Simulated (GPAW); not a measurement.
Runs of GPAW 26.7.0 on InAs. The structure is hexagonal, space group P6_3mc (No. 186). Conventional cell: a = 4.311 Å, b = 4.311 Å, c = 7.089 Å, α = 90.00°, β = 90.00°, γ = 120.00°. In (site symmetry 3m) has 4 As at 2.64 to 2.65 Å as nearest neighbours. Around As (site symmetry 3m) lie 4 In at 2.64 to 2.65 Å. Measurements of this composition are mostly on another form, of space group No. 216.

```tsv
task	level	potentials or basis	spin	cell	older calculator (legacy_gpaw)	band path	band points	spin axis theta (degrees)	spin axis phi (degrees)	gap on the mesh (eV)	pressure (GPa)	largest force (eV/Å)
single point	TB-mBJ	GPAW PAW data sets for LDA (gpaw-data 1.2.1), pw	off	as given	-	-	-	-	-	(b)	-	-
band structure	optB88-vdW	GPAW PAW data sets (gpaw-data 1.2.1), pw	SOC, no magnetisation	as given	yes	GMKGALHA,LM,KH	60	90	0	(a)	-	0.04
relaxation of cell and atoms	PBEsol	PAW data sets generated in the run's folder for this functional, pw	off	relaxed	-	-	-	-	-	none	-0.1	0.01
band structure	r2SCAN	GPAW PAW data sets (gpaw-data 1.2.1), pw	SOC, no magnetisation	as given	-	GMKGALHA,LM,KH	80	0	0	-	-0.2	0.01
band structure	TASK	GPAW PAW data sets (gpaw-data 1.2.1), pw	SOC, no magnetisation	as given	-	GMKGALHA,LM,KH	80	54.7	45	0.56	3.2	0.01
band structure	r4SCAN	GPAW PAW data sets (gpaw-data 1.2.1), pw	SOC, no magnetisation	as given	-	GMKGALHA,LM,KH	80	0	0	0.05	-0.6	0.03
band structure	SCAN	GPAW PAW data sets (gpaw-data 1.2.1), pw	SOC, no magnetisation	as given	-	GMKGALHA,LM,KH	100	0	0	0.05	-0.6	0.03
```

Alike in all rows: k mesh 5 × 5 × 3; cutoff (eV) 600; smearing fermi-dirac 0.05 eV.

Q: Estimate the missing entries.

A: (a) 0.06; (b) 0.60.

Caveats: the PAW data sets were made with another functional, which shifts forces and pressure a little (some runs); spin-orbit coupling was added after a scalar SCF, so levels and gaps hold it while energy, forces, pressure and moments don't (some runs); this program's spin-orbit splittings come out too wide for heavy elements (some runs); this crystal is a semiconductor, whose small gap the functional closes, so the metal is an error of the method (some runs); a model potential gives levels but no total energy (some runs); spin-orbit coupling is left out, which moves the levels of the heavy elements (some runs); with rounded positions the older calculator's symmetry can spoil forces and stress (some runs).

A k mesh can miss the band edges, and rows without SOC leave out spin-orbit coupling on As, In.

A gap of «none» marks a metal or a gap under the smearing width.

Wall time of the runs with 4 atoms in the input: TB-mBJ single point, 1.7 min; PBEsol cell relaxation, 2.5 min; optB88-vdW band structure, 3.6 min; r2SCAN band structure, 9.3 min; r4SCAN band structure, 15 min; TASK band structure, 17 min; SCAN band structure, 18 min. They ran on one thread of Arm Neoverse N1 or Arm Neoverse V1. This isn't a like-for-like benchmark. The hosts were shared, so the times are rough.
